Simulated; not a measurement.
The system is ZrSiS.

```
Zr S Si
1.0
     3.54400    0.00000    0.00000
     0.00000    3.54400    0.00000
     0.00000    0.00000    8.05500
Zr S Si
2 2 2
Direct
  0.50000 0.00000 0.72750
  0.00000 0.50000 0.27250
  0.50000 0.00000 0.37800
  0.00000 0.50000 0.62200
  0.50000 0.50000 0.00000
  0.00000 0.00000 0.00000
```

```yaml
Program: an electronic-structure code
Task: relaxation of cell and atoms
Functional: revPBE
Potentials_or_basis: built-in PAW
Cutoff: "420 eV (not typed: the program's choice for these potentials)"
k_mesh: 8 × 8 × 4
Occupations: fermi-dirac, width 0.05 eV
Spin: no spin polarisation
```

At the start: volume 16.86 Å³/atom.

How do energy, volume and symmetry change on relaxing?

It ends after 7 steps and the volume is 17.38 Å³/atom (+3.1 %); space group P4/nmm (No. 129, to 0.05 Å).

Step by step:
| step | energy change (eV) | largest force (eV/Å) | volume (Å³) |
| --- | --- | --- | --- |
| 1 | 0.0000 | 0.3403 | 101.17 |
| 2 | -0.0251 | 0.2446 | 106.26 |
| 3 | -0.0437 | 0.0951 | 104.67 |
| 4 | -0.0458 | 0.0168 | 104.47 |
| 5 | -0.0461 | 0.0066 | 104.32 |
| 6 | -0.0461 | 0.0041 | 104.30 |
| 7 | -0.0466 | 0.0042 | 104.30 |

Final structure:
```
CELL_PARAMETERS angstrom
3.56489 0.00000 0.00000
0.00000 3.56489 0.00000
0.00000 0.00000 8.20717
ATOMIC_POSITIONS crystal
Zr 0.50000 0.00000 0.73235
Zr 0.00000 0.50000 0.26765
S 0.50000 0.00000 0.37704
S 0.00000 0.50000 0.62296
Si 0.50000 0.50000 0.00000
Si 0.00000 0.00000 0.00000
```

Caveat: the plane-wave basis is chosen anew once the cell has moved, so the energies of steps on either side of that aren't comparable; the PAW data sets come from PBE, with cores solved anew for the run's functional, which leaves a small shift of forces and pressure.

Timing: the revPBE cell relaxation behind this (6 atoms in its input) took 12 s of wall time on 2 threads of Intel Xeon 6975P-C (Granite Rapids), with a peak memory of 0.52 GiB. Command: `dft run input.yaml --threads 2 --pin off --max-ram 5632MiB --backend cpu --events-out ev --progress --plain --runs-dir out`. The host was shared, so the time is rough. The program was a development build.
